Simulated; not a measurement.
A generator proposed this cell of MoWSe₄.

```
Mo W Se
1.0
     5.25686    0.00000    0.00000
     0.00000    5.25686    0.00000
     0.00000    0.00000    5.25686
Mo W Se
1 1 4
Direct
  0.00000 0.00000 0.00000
  0.50000 0.50000 0.50000
  0.76259 0.76259 0.76259
  0.23741 0.23741 0.76259
  0.23741 0.76259 0.23741
  0.76259 0.23741 0.23741
```

All numbers below come from an electronic-structure code, DFT PBE, scalar-relativistic, plane waves, PAW. Cutoff 420 eV; k points 4×4×4 on the computed 6-atom cell (Γ-centred); Gaussian smearing, width 0.10 eV; collinear spin from starting moments 1.0 0.0 0.0 0.0 0.0 0.0 μB.

The zero of energy is the elements' standard structures at the same level; no fitted shifts are applied.

Task: How far from equilibrium is it?

Result: The pressure is 14.1 GPa (it wants to expand), the largest force is 5.04 eV/Å, and the energy is +0.50 eV/atom against the elements. The shortest distance is 2.16 Å.

Task: How much does it gain on relaxing, and where does it end?

Result: Relaxing gains about 0.30 eV/atom (the start's value is from the coarse mesh, so the gain is rough) in 9 ionic steps and ends at +0.21 eV/atom on the finer mesh. The symmetry stays P-43m (No. 215). The volume per atom grows by 11.6 %, from 24.2 to 27.0 Å³. The shortest distance goes from 2.16 Å (Mo–Se) to 2.35 Å (W–Se). Conventional cell: a = 5.452 Å. Mo is surrounded by 4 Se at 2.37 Å; W has 4 Se at 2.35 Å; around Se lie 1 W at 2.35 Å and 1 Mo at 2.37 Å.

The last run used an 8×8×8 mesh for its 6-atom cell and Gaussian smearing of 0.10 eV. These runs have no spin–orbit coupling, which can matter for W. The reference form of Se is held partly by dispersion forces, which this level lacks. The relaxation can't lower the symmetry of the start. Symmetry constrained the relaxation, so the result can be a saddle point. Another cell of MoWSe4 relaxed alike, in P-6m2 (a Materials Project cell), lies 0.83 eV/atom lower, so this cell isn't the stable form at this level.

Wall times with 6 atoms in the input, where recorded: PBE single point, 30 s; PBE cell relaxation (3 runs), 2 to 5.4 min each. They ran on one thread of Arm Neoverse V2. Launch command: `dft run input.yaml --threads 1 --pin off --max-ram 2560MiB --backend cpu --events-out ev --progress --plain --runs-dir out`. Each time covers all that its run computed. The hosts were shared, and the program was a development build.
